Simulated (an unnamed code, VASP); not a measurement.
# One calculation of MgSe, two programs

```
Mg Se
1.0
     0.00000    2.72550    2.72550
     2.72550    0.00000    2.72550
     2.72550    2.72550    0.00000
Mg Se
1 1
Direct
  0.00000 0.00000 0.00000
  0.50000 0.50000 0.50000
```

Alike in both runs: task relaxation of cell and atoms; functional PBE; dispersion D3(BJ); k mesh 8 × 8 × 8; occupations gaussian, width 0.02 eV; no spin polarisation.

|  | VASP | unnamed code |
| --- | --- | --- |
| version | VASP 6.6.1 | unnamed code |
| potentials or method | VASP PAW PBE potentials, release 64 (Mg, Se) | scalar-relativistic, plane waves, PAW |
| plane-wave cutoff (eV) | 600 | 420 |
| valence electrons in the cell | 8 | 26 |

```csv
,VASP,unnamed code,unnamed code less VASP
"gap on the k mesh at the Fermi level, each at its own relaxed structure (eV)",1.83,1.85,+0.019
relaxed volume (Å³/atom),19.91,19.95,+0.040
relaxed cell length with the largest relative difference (Å),3.833,3.835,+0.0025
energy change over the relaxation (meV/atom),-1,-1,+0.3
```

The two sets of potentials don't hold the same shells in valence.

A k mesh can miss the band edges. PBE gaps usually lie below the measured ones, often by a third to a half.

How long it took:

|  | VASP | unnamed code |
| --- | --- | --- |
| wall time | not given | 7.5 s |
| run on | 1 core | 1 thread |
| processor | Intel Xeon Platinum 8488C (Sapphire Rapids) | Intel Xeon at 2.7 GHz |
| launch command | `mpirun -np 1 vasp_std > vasp.out` | `dft run input.yaml --threads 1 --pin off --max-ram 2560MiB --backend cpu --events-out ev --progress --plain --runs-dir out` |

Each run was timed once on a shared host, so it is rough. The unnamed code's time covers its whole relaxation, of 4 steps. The unnamed code was a development build.
